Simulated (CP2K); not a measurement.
Cu3Pd:

```xyz
4
Lattice="3.6900 0.0000 0.0000 0.0000 3.6900 0.0000 0.0000 0.0000 3.6900" Properties=species:S:1:pos:R:3 pbc="T T T"
Pd    0.0000    0.0000    0.0000
Cu    1.8450    1.8450    0.0000
Cu    1.8450    0.0000    1.8450
Cu    0.0000    1.8450    1.8450
```

Base run:

| Item | Value |
| --- | --- |
| Program | CP2K 2026.2 |
| Functional | PBE |
| Potentials or basis | POTENTIAL_UZH Pd GTH-PBE-q18, Cu GTH-PBE-q11; TZVP-MOLOPT-PBE-GTH basis |
| Density cutoff | 7483 eV |
| k mesh | 7 × 7 × 7 |
| Occupations | fermi-dirac, width 0.05 eV |
| Spin | no spin polarisation |

Its results: band gap on the k mesh none (metal or under the smearing width); pressure 5.6 GPa.

Task: The run is repeated on the same cell with these changes: potentials or basis from POTENTIAL_UZH Pd GTH-PBE-q18, Cu GTH-PBE-q11; TZVP-MOLOPT-PBE-GTH basis to POTENTIAL_UZH Pd GTH-PBE-q18, Cu GTH-PBE-q11; ccGRB-D basis; basis sets from Pd TZVP-MOLOPT-PBE-GTH-q18, Cu TZVP-MOLOPT-PBE-GTH-q11 to Pd ccGRB-D-q18, Cu ccGRB-D-q11. What comes out?

Result: Band gap on the k mesh none (metal or under the smearing width); pressure 10.4 GPa.

Caveats: the basis of atomic orbitals isn't converged, which shifts pressures, moduli and gaps.

Timing: of two timed runs behind this (PBE single point; inputs of 4 atoms), the shorter took 58 s of wall time and the longer 3.8 min, on one thread of Arm Neoverse V2. Launch command: `OMP_NUM_THREADS=1 cp2k.psmp -i cu3pd_scf.inp -o cu3pd_scf.out`. The hosts were shared with other jobs, which can slow a run.
